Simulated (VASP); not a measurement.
**InAs: relaxation of the atoms with PBEsol**

The system is InAs, a slab with vacuum.

```xyz
4
Lattice="6.0360 0.0000 0.0000 0.0000 4.2681 0.0000 0.0000 0.0000 18.1340" Properties=species:S:1:pos:R:3 pbc="T T T"
In    3.0180    2.1340    8.0000
In    0.0000    0.0000   10.1340
As    4.5270    4.2681    8.0000
As    1.5090    2.1340   10.1340
```

```json
{
  "Program": "VASP 6.6.1",
  "Task": "relaxation of the atoms",
  "Functional": "PBEsol",
  "Potentials or basis": "VASP PAW PBE potentials, release 64 (In_d, As)",
  "Cutoff": "520 eV",
  "k mesh": "6 × 8 × 1",
  "Occupations": "methfessel-paxton, width 0.1 eV",
  "Spin": "no spin polarisation",
  "Dipole correction": "yes",
  "Further INCAR settings": "ALGO = Normal; EDIFF = 1e-06; IBRION = 2; EDIFFG = -0.015; NSW = 100"
}
```

```json
{
 "Energy gained by relaxing": "236.9 meV/atom",
 "Ionic steps": "19",
 "Largest force after relaxing": "0.015 eV/Å",
 "Band gap on the k mesh": "1.42 eV, indirect (least direct gap 1.52 eV)"
}
```

Forces in eV/Å, atoms in the order of the input:
```
In   0.013  0.000 -0.008
In   0.013  0.000  0.008
As  -0.013  0.000  0.003
As  -0.013  0.000 -0.003
```

Step by step:
| step | energy change (eV) | largest force (eV/Å) | pressure (GPa) |
| --- | --- | --- | --- |
| 1 | 0.0000 | 0.7850 | -0.22 |
| 2 | -0.0889 | 0.7682 | -0.17 |
| 3 | -0.3226 | 0.7995 | -0.06 |
| 4 | -0.6752 | 0.9018 | -0.11 |
| 5 | -0.6181 | 1.2626 | -1.30 |
| 6 | -0.8232 | 0.7421 | -0.41 |
| 7 | -0.8390 | 0.5728 | -0.64 |
| 8 | -0.8496 | 0.7141 | -0.62 |
| 9 | -0.8989 | 0.4754 | -0.68 |
| 10 | -0.9428 | 0.1161 | -0.29 |
| 11 | -0.9441 | 0.1077 | -0.21 |
| 12 | -0.9434 | 0.1753 | -0.20 |
| 13 | -0.9458 | 0.0461 | -0.20 |
| 14 | -0.9464 | 0.0356 | -0.19 |
| 15 | -0.9470 | 0.0253 | -0.20 |
| 16 | -0.9473 | 0.0385 | -0.24 |
| 17 | -0.9473 | 0.0326 | -0.22 |
| 18 | -0.9476 | 0.0204 | -0.19 |
| 19 | -0.9476 | 0.0148 | -0.20 |

Final structure:
```
In As
1.0
     6.03600    0.00000    0.00000
     0.00000    4.26810    0.00000
     0.00000    0.00000   18.13405
In As
2 2
Cartesian
  3.2344 2.1340 8.7482
  0.2164 0.0000 9.3858
  4.3106 0.0000 7.6779
  1.2926 2.1340 10.4562
```

Levels at points of the mesh, in eV from the valence-band top:
```csv
k point,band 15,band 16,band 17,band 18,band 19,band 20,band 21,band 22
"(0.00, 0.00, 0.00)",-1.63,-1.44,-1.09,0.00,1.52,1.72,2.05,4.33
"(0.50, 0.00, 0.00)",-0.78,-0.78,-0.59,-0.59,1.61,1.61,3.22,3.22
"(0.00, 0.50, 0.00)",-1.97,-1.97,-0.94,-0.94,1.58,1.58,2.78,2.78
"(0.50, 0.50, 0.00)",-1.68,-1.68,-1.51,-1.51,2.53,2.53,3.01,3.01
```

Wall time 15 min on 8 MPI ranks on AMD EPYC 7R13 Processor (Zen 3), on a shared host, peak memory 0.7 GiB a rank.

Caveat: the PAW data sets were made with another functional, which shifts forces and pressure a little; spin-orbit coupling is left out, which moves the levels of the heavy elements. Expect the measured gap to be larger: semilocal functionals such as PBEsol lack the derivative discontinuity.
